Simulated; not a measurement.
**RbAu: the effect of functional**

RbAu:

```xyz
2
Lattice="4.1784 0.0000 0.0000 0.0000 4.1784 0.0000 0.0000 0.0000 4.1784" Properties=species:S:1:pos:R:3 pbc="T T T"
Au    0.0000    0.0000    0.0000
Rb    2.0892    2.0892    2.0892
```

The cell isn't the ideal one: volume scaled by 1.06.

Alike in all runs:

* Program: an electronic-structure code
* Task: single point
* Potentials or basis: all-electron LAPW, scalar-relativistic
* Basis error allowed: 0.001 eV/atom
* k mesh: 7 × 7 × 7
* Occupations: fermi-dirac, width 0.05 eV
* Spin: no spin polarisation

Question: One run gave: gap on the mesh 1.09 eV; pressure -1.4 GPa. Which functional did it use?
A. LDA
B. r2SCAN
C. PBEsol

Answer: C.

```csv
functional,cutoff,gap on the mesh (eV),pressure (GPa)
LDA,126 eV (chosen from the basis error),1.07,-2.8
PBEsol,125 eV (chosen from the basis error),1.09,-1.4
r2SCAN,125 eV (chosen from the basis error),1.41,-0.8
```

Caveats: spin-orbit coupling is left out, which moves the levels of the heavy elements; an odd mesh through Γ misses points on the zone boundary, where band edges often lie.

Runs at the PBE level aren't shown here.

Wall time of the runs with 2 atoms in the input: LDA single point, 5.4 s; PBEsol single point, 7.3 s; r2SCAN single point, 8.5 s. They ran on one thread of Intel Xeon at 2.7 GHz. This isn't a like-for-like benchmark. The hosts were shared, and the program was a development build.
